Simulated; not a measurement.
Method: DFT PBE, scalar-relativistic, plane waves, PAW. Settings: cutoff 420 eV, Γ-centred meshes spaced at most about 0.3 Å⁻¹, and about 0.25 Å⁻¹ or finer for metals (2π included), Gaussian smearing. No spin polarisation.

Each guess is relaxed in cell and atoms at zero pressure, on a coarse mesh first where it starts far from rest and then on a converged one. The steps can't lower the symmetry of the start, but it can rise. Energies are static (0 K, no zero-point motion).

Two unrelaxed guesses for Ag2F:

Guess 1.

Space group P6/mmm (No. 191). a = 2.973 Å, b = 2.973 Å, c = 6.399 Å, α = 90.00°, β = 90.00°, γ = 120.00°
```csv
atom,site,symmetry,x,y,z
Ag,2e,6mm,0.0000,0.0000,0.2784
F,1b,6/mmm,0.0000,0.0000,0.5000
```

Guess 2.

Space group P-4m2 (No. 115). a = 3.652 Å, b = 3.652 Å, c = 3.692 Å, α = 90.00°, β = 90.00°, γ = 90.00°
```
atom  site  symmetry       x       y       z
  Ag    2g      2mm. 0.5000  0.0000  0.7413
   F    1a      -4m2  0.0000  0.0000  0.0000
```

Question: Do they relax into the same structure? If not, which is lower?

Answer: No. Guess 2 ends lower, by 174 meV/atom. Guess 1: P6/mmm at 16.3 Å³/atom → P6/mmm at 17.3 Å³/atom; Guess 2: P-4m2 at 16.4 Å³/atom → P-4m2 at 16.7 Å³/atom. Counting F atoms around Ag (those within 1.25 times the shortest such distance or 1.15 times the sum of covalent radii), the end of guess 1 has Ag 1 and the end of guess 2 has Ag 2. End of guess 1. Conventional cell: a = 2.958 Å, c = 6.849 Å. Ag has 1 F at 2.11 Å, 1 Ag at 2.63 Å and 6 Ag at 2.96 Å; around F lie 2 Ag at 2.11 Å. End of guess 2. Conventional cell: a = 2.983 Å, c = 5.636 Å. Ag has 2 F at 2.36 Å and 8 Ag at 2.88–2.98 Å; around F lie 4 Ag at 2.36 Å and 4 F at 2.98 Å.

Cells without such a test can be saddle points. Shaken at random and relaxed again, the end of guess 2 came back. Neither end is the lowest form computed: that has the anti-cadmium iodide type, space group P-3m1 (No. 164), is reached from a cell as deposited in COD and lies 38 meV/atom below the better end. In P-4m2, P6/mmm an odd number of electrons in the primitive cell allows no gap without spin; a larger cell or a magnetic state could open one. A magnetic state wasn't ruled out in cells without spin, among them P-4m2, P6/mmm. Some types were kept out of the candidates beforehand, so the set may lack a known form.
